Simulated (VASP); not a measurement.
# Sr6Ti5NiO18 (a cell with a defect) in VASP: notebook, part 2 of 2

VASP 6.6.1. The steps go on from the part before.

## Step 3: Single point, PBEsol+U, collinear spin, ferromagnetic start

INCAR

```
SYSTEM = Sr6Ti5NiO18
PREC = Accurate
ENCUT = 450
EDIFF = 1E-5
ISMEAR = 0
SIGMA = 0.03
LREAL = Auto
LASPH = .True.
NELM = 120
ALGO = Normal
ISIF = 2
LWAVE = .False.
LCHARG = .False.
ISPIN = 2
MAGMOM = 0.4 0 0 0 0 0 0 0 0 0 0 0 0 0 0 0 0 0 0 0 0 0 0 0 0 0 0 0 0 0
LORBIT = 11
LMAXMIX = 4
LDAU = .True.
LDAUTYPE = 2
LDAUL = 2 -1 -1 -1
LDAUU = 5 0 0 0
LDAUJ = 0 0 0 0
LDAUPRINT = 1
GGA = PS
NBANDS = 144
```

KPOINTS

```
regular mesh
0
Gamma
  2 4 2
  0 0 0
```

POSCAR

```
Sr6Ti5NiO18
1.0
   11.7100917069      0.0000000000      0.0000000000
    3.9033639023      3.9033639023      0.0000000000
    0.0000000000      0.0000000000      7.8067278046
Ni Sr Ti O
1 6 5 18
Direct
    0.0000000000      0.0000000000      0.0000000000
    0.0000000000      0.5000000000      0.2500000000
    0.0000000000      0.5000000000      0.7500000000
    0.3333330000      0.5000000000      0.2500000000
    0.3333330000      0.5000000000      0.7500000000
    0.6666670000      0.5000000000      0.2500000000
    0.6666670000      0.5000000000      0.7500000000
    0.0000000000      0.0000000000      0.5000000000
    0.3333330000      0.0000000000      0.0000000000
    0.3333330000      0.0000000000      0.5000000000
    0.6666670000      0.0000000000      0.0000000000
    0.6666670000      0.0000000000      0.5000000000
    0.0000000000      0.0000000000      0.2500000000
    0.0000000000      0.0000000000      0.7500000000
    0.3333330000      0.0000000000      0.2500000000
    0.3333330000      0.0000000000      0.7500000000
    0.6666670000      0.0000000000      0.2500000000
    0.6666670000      0.0000000000      0.7500000000
    0.1666666667      0.0000000000      0.0000000000
    0.1666666667      0.0000000000      0.5000000000
    0.4999996667      0.0000000000      0.0000000000
    0.4999996667      0.0000000000      0.5000000000
    0.8333336667      0.0000000000      0.0000000000
    0.8333336667      0.0000000000      0.5000000000
    0.8333333333      0.5000000000      0.0000000000
    0.8333333333      0.5000000000      0.5000000000
    0.1666663333      0.5000000000      0.0000000000
    0.1666663333      0.5000000000      0.5000000000
    0.5000003333      0.5000000000      0.0000000000
    0.5000003333      0.5000000000      0.5000000000
```

Potentials or basis: VASP PAW PBE potentials, release 64 (Ni, Sr_sv, Ti_sv, O).

Run with:

```
> cat potpaw_PBE.64/Ni/POTCAR potpaw_PBE.64/Sr_sv/POTCAR potpaw_PBE.64/Ti_sv/POTCAR potpaw_PBE.64/O/POTCAR > POTCAR
> mpirun -np 1 vasp_std > vasp.out
```

OUTCAR:

```text
SYSTEM = Sr6Ti5NiO18
   PREC = Accurate
   ENCUT = 450
   EDIFF = 1E-5
   ISMEAR = 0
   LREAL = Auto
   LASPH = .True.
   NELM = 120
   ISIF = 2
   ISPIN = 2
   LORBIT = 11
   GGA = PS

 ion  position               nearest neighbor table
   1  0.000  0.000  0.000-  23 1.95  14 1.95  13 1.95  25 1.95  27 1.95  19 1.95   6 3.38   4 3.38
                             5 3.38   7 3.38   3 3.38   3 3.38   2 3.38   2 3.38
   2  0.000  0.500  0.250-  27 2.76  28 2.76  17 2.76  15 2.76  13 2.76  13 2.76  19 2.76  20 2.76
                            23 2.76  24 2.76  25 2.76  26 2.76  11 3.38  12 3.38   9 3.38  10 3.38
   3  0.000  0.500  0.750-  27 2.76  28 2.76  18 2.76  16 2.76  14 2.76  14 2.76  19 2.76  20 2.76
                            23 2.76  24 2.76  25 2.76  26 2.76  11 3.38  12 3.38   9 3.38  10 3.38
   4  0.333  0.500  0.250-  13 2.76  15 2.76  15 2.76  21 2.76  22 2.76  20 2.76  19 2.76  28 2.76
                            27 2.76  30 2.76  29 2.76  17 2.76   1 3.38   8 3.38   9 3.38  10 3.38
   5  0.333  0.500  0.750-  14 2.76  16 2.76  16 2.76  21 2.76  22 2.76  20 2.76  19 2.76  28 2.76
                            27 2.76  30 2.76  29 2.76  18 2.76   1 3.38   8 3.38   9 3.38  10 3.38
   6  0.667  0.500  0.250-  25 2.76  26 2.76  13 2.76  17 2.76  17 2.76  23 2.76  24 2.76  21 2.76
                            22 2.76  29 2.76  30 2.76  15 2.76   1 3.38   8 3.38  11 3.38  12 3.38
   7  0.667  0.500  0.750-  25 2.76  26 2.76  14 2.76  18 2.76  18 2.76  23 2.76  24 2.76  21 2.76
                            22 2.76  29 2.76  30 2.76  16 2.76   1 3.38   8 3.38  11 3.38  12 3.38
   8  0.000  0.000  0.500-  24 1.95  14 1.95  13 1.95  26 1.95  28 1.95  20 1.95   6 3.38   4 3.38
                             5 3.38   7 3.38   3 3.38   3 3.38   2 3.38   2 3.38
   9  0.333  0.000  0.000-  19 1.95  16 1.95  15 1.95  27 1.95  29 1.95  21 1.95   2 3.38   3 3.38
[... 11 lines left out ...]
  17  0.667  0.000  0.250-  11 1.95  12 1.95   2 2.76   6 2.76   6 2.76   4 2.76
  18  0.667  0.000  0.750-  11 1.95  12 1.95   3 2.76   7 2.76   7 2.76   5 2.76
[... 10 lines left out ...]
  29  0.500  0.500  0.000-  11 1.95   9 1.95   6 2.76   7 2.76   4 2.76   5 2.76
  30  0.500  0.500  0.500-  12 1.95  10 1.95   6 2.76   7 2.76   4 2.76   5 2.76

  LATTYP: Found a base centered orthorhombic cell.
 ALAT       =     5.5201901695
 B/A-ratio  =     3.0000000000
 C/A-ratio  =     1.4142135624

  Lattice vectors:

 A1 = (   7.8067278046,  -3.9033639023,   0.0000000000)
 A2 = (  -3.9033639023,   7.8067278046,   0.0000000000)
[... 2984 lines left out ...]
    131       7.4030      0.00000
 [bands above 131 left out]

------------------------ aborting loop because EDIFF is reached ----------------------------------------

  FORCE on cell =-STRESS in cart. coord.  units (eV):
  Direction    XX          YY          ZZ          XY          YZ          ZX
  --------------------------------------------------------------------------------------
  -------------------------------------------------------------------------------------
  Total      -13.1687377    -13.1687377    -13.1297694      0.0027843      0.0000000      0.0000000
  in kB      -59.1270695    -59.1270695    -58.9521035      0.0125012      0.0000000      0.0000000
  external PRESSURE =     -59.0687475 kB  Pullay stress =       0.0000000 kB

 VOLUME and BASIS-vectors are now :
 -----------------------------------------------------------------------------
  energy-cutoff  :      450.00
  volume of cell :      356.84
      direct lattice vectors                 reciprocal lattice vectors
    11.710091707  0.000000000  0.000000000     0.085396428 -0.085396428  0.000000000
     3.903363902  3.903363902  0.000000000     0.000000000  0.256189283  0.000000000
     0.000000000  0.000000000  7.806727805     0.000000000  0.000000000  0.128094642

 POSITION                                       TOTAL-FORCE (eV/Angst)
 -----------------------------------------------------------------------------------
      0.00000      0.00000      0.00000        -0.000000      0.000000      0.000000
      1.95168      1.95168      1.95168        -0.000000      0.000000     -0.258045
      1.95168      1.95168      5.85505        -0.000000      0.000000      0.258045
      5.85504      1.95168      1.95168        -0.168123      0.168123     -0.059890
      5.85504      1.95168      5.85505        -0.168123      0.168123      0.059890
      9.75841      1.95168      1.95168         0.168123     -0.168123     -0.059890
[... 22 lines left out ...]
      7.80673      1.95168      0.00000        -0.000000      0.000000      0.000000
      7.80673      1.95168      3.90336        -0.000000      0.000000      0.000000
 -----------------------------------------------------------------------------------
    total drift:                               -0.000273     -0.000000      0.000000

  FREE ENERGIE OF THE ION-ELECTRON SYSTEM (eV)
  ---------------------------------------------------
  free  energy   TOTEN  =      -238.7605310730 eV

  energy  without entropy=     -238.7605310265  energy(sigma->0) =     -238.76053105

 total charge

# of ion       s       p       d       tot
------------------------------------------
    1        0.417   0.631   8.177   9.225
    2        1.997   5.757   0.202   7.956
    3        1.997   5.757   0.202   7.956
    4        1.997   5.758   0.204   7.958
    5        1.997   5.758   0.204   7.958
    6        1.997   5.758   0.204   7.958
[... 22 lines left out ...]
   29        1.570   3.467   0.000   5.037
   30        1.570   3.476   0.000   5.045
--------------------------------------------------
tot         51.790 128.899  18.306 198.995

 magnetization (x)

# of ion       s       p       d       tot
------------------------------------------
    1        0.000   0.000   0.001   0.001
    2       -0.000   0.000   0.000   0.000
    3       -0.000   0.000   0.000   0.000
    4        0.000   0.000   0.000   0.000
    5        0.000   0.000   0.000   0.000
    6        0.000   0.000   0.000   0.000
[... 22 lines left out ...]
   29       -0.000  -0.000   0.000  -0.000
   30       -0.000  -0.000   0.000  -0.000
--------------------------------------------------
tot         -0.000  -0.001   0.001   0.000
```

OSZICAR:

```text
N       E                     dE             d eps       ncg     rms          rms(c)
DAV:   1     0.301169749236E+04    0.30117E+04   -0.10680E+05  5800   0.164E+03
DAV:   2     0.288694751722E+03   -0.27230E+04   -0.25551E+04  5952   0.510E+02
[... 11 lines left out ...]
DAV:  14    -0.238761101229E+03   -0.41304E-03   -0.21911E-02  8264   0.830E-01    0.947E-01
DAV:  15    -0.238760843952E+03    0.25728E-03   -0.91976E-03  7464   0.382E-01    0.555E-01
DAV:  16    -0.238760519900E+03    0.32405E-03   -0.17149E-03  8560   0.271E-01    0.369E-01
DAV:  17    -0.238760538479E+03   -0.18579E-04   -0.40442E-04  8168   0.104E-01    0.218E-01
DAV:  18    -0.238760534132E+03    0.43469E-05   -0.23608E-04  7768   0.770E-02    0.663E-02
DAV:  19    -0.238760531073E+03    0.30593E-05   -0.63584E-05  6824   0.446E-02
   1 F= -.23876053E+03 E0= -.23876053E+03  d E =-.464523E-07  mag=     0.0000
```

stdout:

```text
POSCAR found type information on POSCAR NiSrTiO
 POSCAR found :  4 types and      30 ions
 scaLAPACK will be used
 -----------------------------------------------------------------------------
|                                                                             |
|                                                                             |
|     You enforced a specific xc type in the INCAR file but a different       |
[... 21 lines left out ...]
|                                                                             |
 -----------------------------------------------------------------------------

 POSCAR, INCAR and KPOINTS ok, starting setup
 FFT: planning ... GRIDC
 FFT: planning ... GRID_SOFT
 FFT: planning ... GRID
 WAVECAR not read
 entering main loop
```

Wall time 44 min (1 thread of Intel Xeon Platinum 8488C (Sapphire Rapids), shared host); peak memory 0.93 GiB.

What came out:

- Free energy: -238.7605 eV
- Largest force: 1.096 eV/Å
- Band gap on the k mesh: 0.20 eV, indirect (least direct gap 0.28 eV)
- Net moment: 0.00 μB per cell
- Valence electrons inside the program's atomic spheres: Ni 9.22; Sr 7.96; Ti 10.32, 10.33, 10.34; O 4.98, 5.04

Forces on the atoms (eV/Å):
```
Ni   0.000  0.000  0.000
Sr   0.000  0.000 -0.258
Sr   0.000  0.000  0.258
Sr  -0.168  0.168 -0.060
Sr  -0.168  0.168  0.060
Sr   0.168 -0.168 -0.060
Sr   0.168 -0.168  0.060
Ti   0.000  0.000  0.000
Ti  -0.240  0.240  0.000
Ti  -0.059  0.059  0.000
Ti   0.240 -0.240  0.000
Ti   0.059 -0.059  0.000
O    0.000  0.000 -1.071
O    0.000  0.000  1.071
O    0.079 -0.079 -0.079
O    0.079 -0.079  0.079
O   -0.079  0.079 -0.079
O   -0.079  0.079  0.079
O   -1.096 -0.035  0.000
O    0.077 -0.015  0.000
O    0.000  0.000  0.000
O    0.000  0.000  0.000
O    1.096  0.035  0.000
O   -0.077  0.015  0.000
O   -0.035 -1.096  0.000
O   -0.015  0.077  0.000
O    0.035  1.096  0.000
O    0.015 -0.077  0.000
O    0.000  0.000  0.000
O    0.000  0.000  0.000
```

Eigenvalues of the final occupation matrices:
| site | spin | trace | eigenvalues |
| --- | --- | --- | --- |
| site 1 d | 1 | 4.10 | 0.56 0.58 0.99 0.99 0.99 |
| site 1 d | 2 | 4.10 | 0.56 0.58 0.99 0.99 0.99 |

Caveat: the cutoff is under 1.25 times the usual one of these potentials, so pressure, stress and relaxed cells hold a basis-set (Pulay) error; the PAW data sets were made with another functional, which shifts forces and pressure a little.
